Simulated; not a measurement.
## Ga interstitial in Al₃GaN₄

Theory: DFT PBE, scalar-relativistic, plane waves, PAW. (420 eV cutoff, 2×2×2 k-mesh, shifted by half a step, Gaussian smearing of 0.01 eV, collinear spin in charge 0, +2 alone)

Host crystal, relaxed:

```yaml
crystal:
  lattice:
    - [4.43865, 0.00000, 0.00000]
    - [0.00000, 4.43865, 0.00000]
    - [0.00000, 0.00000, 4.43865]
  atoms:
    - { symbol: Al, position: [0.50000, 0.50000, 0.00000] }
    - { symbol: Al, position: [0.50000, 0.00000, 0.50000] }
    - { symbol: Al, position: [0.00000, 0.50000, 0.50000] }
    - { symbol: Ga, position: [0.00000, 0.00000, 0.00000] }
    - { symbol: N, position: [0.74405, 0.74405, 0.25595] }
    - { symbol: N, position: [0.74405, 0.25595, 0.74405] }
    - { symbol: N, position: [0.25595, 0.74405, 0.74405] }
    - { symbol: N, position: [0.25595, 0.25595, 0.25595] }
```

Supercell of 32 atoms, rows in host cell vectors: -1 1 1; 1 -1 1; 1 1 -1. Atoms relax at the host's cell, keeping the symmetry that the supercell leaves at the site. The cell is small, so energies carry finite-size errors of tenths of an eV. The host's Kohn–Sham gap is 3.30 eV.

Starting moments were lost in some runs.

Defect: Ga interstitial at (0.000, 0.000, 0.500) of the host cell, charge 0.

(1) Give the relaxed supercell.

Answers

(1)
```
Al Ga N
1.0
    -4.43865    4.43865    4.43865
     4.43865   -4.43865    4.43865
     4.43865    4.43865   -4.43865
Al Ga N
12 5 16
Cartesian
  2.1477 2.1477 4.3898
  2.2910 2.2910 -0.0488
  2.2910 -2.2910 4.4874
  -2.2910 2.2910 4.4874
  2.2343 4.4386 2.2193
  2.0315 4.4386 -2.2193
  2.4071 0.0000 2.2193
  -2.2343 4.4386 2.2193
  0.0000 2.4071 2.2193
  4.4386 -2.2343 2.2193
  4.4386 2.0315 -2.2193
  4.4386 2.2343 2.2193
  4.4386 0.0000 0.0000
  0.0000 4.4386 0.0000
  0.0000 0.0000 4.5566
  0.0000 0.0000 -0.1180
  0.0000 0.0000 2.2193
  3.3175 3.3175 1.1576
  3.1440 3.1440 -3.2816
  -1.0877 3.2874 5.5582
  3.2874 -1.0877 5.5582
  3.3510 1.1512 3.3191
  -1.1512 5.5263 3.3191
  3.3175 -3.3175 3.2811
  3.1440 5.7333 -1.1571
  1.1512 3.3510 3.3191
  5.5263 -1.1512 3.3191
  5.7333 3.1440 -1.1571
  -3.3175 3.3175 3.2811
  1.2947 1.2947 1.1571
  1.1211 1.1211 5.5962
  1.1512 5.5263 1.1196
  5.5263 1.1512 1.1196
```
Around the defect: 4 N at 2.12 Å, 2 Ga at 2.34 Å, 4 Al at 2.41 Å. The run ended with a moment of 0.50 μB, which may not be the ground spin state.

Cost: 5 runs of about 24 core-minutes in all, on Arm Neoverse V1 (shared hosts).